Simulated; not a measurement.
# K$_{3}$BrO: distorted cells

Theory: DFT PBE, scalar-relativistic, plane waves, PAW.

Settings: cutoff 420 eV, Γ-centred mesh 6×6×6 on the computed 5-atom cell, Gaussian smearing of 0.02 eV; no spin polarisation.

Reference cell:

```xyz
5
Lattice="5.1903 0.0000 0.0000 0.0000 5.1903 0.0000 0.0000 0.0000 5.1903" Properties=species:S:1:pos:R:3 pbc="T T T"
K     0.0000    0.0000    2.5951
K     0.0000    2.5951    0.0000
K     2.5951    0.0000    0.0000
Br    2.5951    2.5951    2.5951
O     0.0000    0.0000    0.0000
```

Each variant moves atoms of this cell by the vectors given, if any (Å), and then applies a symmetric strain (tensor components, Cartesian axes). The reference cell isn't relaxed at this level. Energies are per atom at zero smearing, counted from the reference cell. Pressure is positive in compression.

1. strain (xx yy zz yz xz xy, %) -0.59 -0.59 -0.59 0.00 0.00 0.00
2. strain (xx yy zz yz xz xy, %) -2.60 -1.10 -2.60 -0.84 0.14 0.84; moves: K1 (-0.076, -0.046, -0.162); K2 (0.168, 0.018, -0.168); K3 (0.162, -0.046, 0.076); Br4 (-0.137, 0.282, 0.137); O5 (-0.116, -0.208, 0.116)
3. strain (xx yy zz yz xz xy, %) 1.41 1.41 1.41 0.00 0.00 0.00
4. strain (xx yy zz yz xz xy, %) 1.64 1.64 1.64 0.00 0.00 0.00
5. strain (xx yy zz yz xz xy, %) -2.31 -2.31 -2.31 0.00 0.00 0.00
6. strain (xx yy zz yz xz xy, %) -1.90 -1.19 0.47 1.68 2.00 0.14; moves: K1 (-0.020, -0.027, -0.013); K2 (0.002, -0.008, 0.024); K3 (-0.009, 0.023, -0.007); Br4 (0.009, -0.012, 0.017); O5 (0.018, 0.025, -0.021)
7. strain (xx yy zz yz xz xy, %) -1.15 -1.15 -1.15 0.00 0.00 0.00
8. strain (xx yy zz yz xz xy, %) 3.43 3.43 3.43 0.00 0.00 0.00
9. strain (xx yy zz yz xz xy, %) -0.30 -0.30 -0.30 0.00 0.00 0.00
10. strain (xx yy zz yz xz xy, %) 0.09 5.46 5.46 4.00 2.45 -2.45; moves: K1 (0.009, -0.070, 0.014); K2 (-0.009, 0.014, -0.070); K3 (0.000, -0.022, -0.022); Br4 (0.000, 0.025, 0.025); O5 (0.000, 0.053, 0.053)
11. strain (xx yy zz yz xz xy, %) -1.29 -4.29 1.71 -0.66 -0.72 -2.33; moves: K1 (0.034, -0.048, -0.027); K2 (0.041, 0.050, 0.065); K3 (-0.068, 0.090, 0.068); Br4 (0.048, -0.095, -0.042); O5 (-0.055, 0.003, -0.064)
12. strain (xx yy zz yz xz xy, %) 1.30 -2.28 -4.12 0.23 2.81 -0.56; moves: K1 (-0.036, -0.048, -0.128); K2 (0.088, 0.201, 0.119); K3 (0.135, 0.088, 0.200); Br4 (0.086, -0.240, -0.039); O5 (-0.274, -0.002, -0.151)

The reference cell has pressure 1.03 GPa, largest force 0.000 eV/Å and gap 0.95 eV.

```csv
variant,ΔE (meV/atom),P (GPa),largest force (eV/Å),gap on mesh (eV),space group
1,3.8,1.47,0.00,0.97,Pm-3m
2,122.3,4.77,1.68,1.04,Cm
3,-4.1,0.11,0.00,0.90,Pm-3m
4,-4.2,-0.02,0.00,0.89,Pm-3m
5,22.9,2.97,0.00,1.04,Pm-3m
6,11.0,1.74,0.14,0.93,P1
7,8.7,1.92,0.00,1.00,Pm-3m
8,0.6,-0.91,0.00,0.84,Pm-3m
9,1.8,1.25,0.00,0.96,Pm-3m
10,18.8,-0.88,0.12,0.69,C2
11,27.5,2.22,0.28,0.87,P1
12,112.5,3.85,1.47,1.13,P1
```

Variants 3, 4 lie under the reference cell, which is therefore no minimum at this level.

Timing: 13 timed runs behind this (PBE single point; inputs of 5 atoms) took 3.6 to 32 s of wall time each (median 4.6 s), on one thread (processor not recorded). The program was a development build.
